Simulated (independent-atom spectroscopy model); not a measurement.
# Neutron scattering length density of SrPb₃

Material: SrPb₃, density 9.546 g/cm³ (from a cell in the Crystallography Open Database). Computed from tabulated neutron scattering lengths and cross sections; absorption goes as the wavelength, and magnetic scattering is left out.

Wavelength 10 Å.

```
Scattering length density                                : 2.85 × 10⁻⁶ Å⁻²
Critical q                                               : 0.0120 Å⁻¹
Absorption coefficient                                   : 0.0808 cm⁻¹
Incoherent coefficient                                   : 0.000559 cm⁻¹
N × coherent cross section (no crystal structure)        : 0.320 cm⁻¹
1/e length, absorption and incoherent                    : 123 mm
X-ray scattering length density at Cu Kα (rₑNΣf₁, Henke) : 62.2 × 10⁻⁶ Å⁻²
```
